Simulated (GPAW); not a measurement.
# TaC: one-shot levels on a semilocal density with PBE

Crystal: TaC.

```xyz
2
Lattice="0.0000 2.2230 2.2230 2.2230 0.0000 2.2230 2.2230 2.2230 0.0000" Properties=species:S:1:pos:R:3 pbc="T T T"
Ta    0.0000    0.0000    0.0000
C     2.2230    2.2230    2.2230
```

| Item | Value |
| --- | --- |
| Program | GPAW 26.7.0 |
| Task | one-shot levels on a semilocal density |
| Functional | PBE |
| Potentials or basis | GPAW PAW data sets (gpaw-data 1.2.1) |
| Cutoff | 600 eV |
| Basis | pw |
| k mesh | 6 × 6 × 6 |
| Occupations | fermi-dirac, width 0.05 eV |
| Spin | no spin polarisation |
| Maxiter | 150 |
| hybrids on these orbitals | ["HSE06", "PBE0", "EXX"] |

```json
{
 "Pressure": "7.4 GPa",
 "Band gap on the k mesh": "none (metal or under the smearing width)"
}
```

Levels at points of the mesh, in eV from the Fermi level:
| k point | band 6 | band 7 | band 8 | band 9 | band 10 | band 11 | band 12 | band 13 |
| --- | --- | --- | --- | --- | --- | --- | --- | --- |
| (0.00, 0.00, 0.00) | -1.25 | -1.25 | -1.25 | -0.47 | -0.47 | -0.47 | 0.76 | 0.76 |
| (0.50, 0.50, 0.00) | -4.57 | -4.49 | -1.74 | -1.74 | 2.73 | 4.21 | 4.21 | 7.08 |
| (0.50, 0.50, 0.50) | -8.68 | -5.43 | -5.43 | 2.83 | 2.83 | 3.82 | 5.44 | 10.07 |

Wall time 15 min on 1 thread of Arm Neoverse V2, with other jobs on the host, peak memory 0.61 GiB.

Caveat: the k mesh is coarse (spacing up to 0.41 Å⁻¹), so the values aren't converged; the cutoff is short for stress and forces, so pressures can be off by a GPa or more; one-shot exact exchange on a metal's smeared states is rough. Spin-orbit coupling is left out, which matters for the levels of Ta.
